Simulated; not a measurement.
Input and command of a plane-wave DFT calculation:

```yaml
crystal:
  lattice:
    - [4.0789420316, -2.0394710158, 2.0394710158]
    - [2.0394710158, -4.0789420316, -2.0394710158]
    - [4.0789420316, 2.0394710158, -2.0394710158]
  atoms:
    - { symbol: Ag, position: [0.1666666667, 0.6666666667, 0.5] }
    - { symbol: Au, position: [0.6666666667, 0.6666666667, 0.0] }
    - { symbol: Au, position: [0.8333333333, 0.3333333333, 0.5] }
    - { symbol: Au, position: [0.3333333333, 0.3333333333, 0.0] }
    - { symbol: Au, position: [0.5, 0.0, 0.5] }
    - { symbol: Au, position: [0.0, 0.0, 0.0] }
basis:
  ecutwfc: 420
kpoints:
  mp_grid: { grid: [10, 10, 8] }
hamiltonian:
  xc: pbesol
scf:
  occupations: { method: gaussian, width: 0.1 }
output:
  forces: true
  stress: true
  eigenvalues: true
relax:
  adjacent_minimum: "off"
  f_tol: 0.015
  max_steps: 60
  cell: { stress_tol: 0.15 }
```

```bash
dft run input.yaml --threads 1 --pin off --max-ram 2560MiB --backend cpu --events-out ev --progress --plain --runs-dir out
```

Processor: Intel(R) Xeon(R) Platinum 8375C CPU @ 2.90GHz (Ice Lake), 1 thread, on a host shared with other jobs.

Task: How long does it run, and how much memory does it take?

Result: About 4.8 min on 1 thread of Intel(R) Xeon(R) Platinum 8375C CPU @ 2.90GHz (Ice Lake), with other jobs on the host, peak memory 1.3 GiB. It solves 69 bands at 227 k points (the mesh reduced by symmetry) with about 1977 plane waves (on the last cell), in 27 SCF iterations over 5 ionic steps.
